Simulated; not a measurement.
# Is this structure of MgCd3 stable?

Atoms and cell were relaxed at zero pressure (-0.8 % in volume from the start). The relaxed cell:

```
Mg Cd
1.0
     6.18186    0.00000    0.00000
    -3.09093    5.35365    0.00000
     0.00000    0.00000    5.32489
Mg Cd
2 6
Direct
  0.33333 0.66667 0.25000
  0.66667 0.33333 0.75000
  0.83294 0.66588 0.25000
  0.16706 0.83294 0.75000
  0.33412 0.16706 0.25000
  0.16706 0.33412 0.75000
  0.83294 0.16706 0.25000
  0.66588 0.83294 0.75000
```

Space group P6_3/mmc (No. 194); conventional cell a = 6.182 Å, b = 6.182 Å, c = 5.325 Å, α = 90.00°, β = 90.00°, γ = 120.00°.

All energies were calculated with an electronic-structure code (PBE; 420 eV; 5×5×5 Γ-centred mesh; cold occupations of width 0.039 eV). Spin: none; no U, no spin-orbit coupling.

Task: Where does it lie against the elements?

Result: -0.074 eV an atom at 0 K against the elements' lowest computed crystals and the free molecules of gases, with no empirical correction.

Task: Does it lie on the convex hull?

Result: Among the phases that we computed and relaxed alike, the lowest mixture with other formulas is 25 % Cd + 75 % MgCd$_{2}$ (shares of atoms). The cell lies 17 meV an atom below it, too near to call.

The start was: a database entry at a slightly scaled volume.

Caveats: differences under 20 meV an atom lie within the error of meshes and cutoff; the relaxation keeps the start's symmetry, so a distorted cell may lie lower.

Timing: the run behind this (8 atoms in its input) needed 78 s of wall time on 2 threads (processor not recorded). Command: `dft run input.yaml --threads 2 --pin off --max-ram 2560MiB --backend cpu --events-out ev --progress --plain --runs-dir out`. The program was a development build.
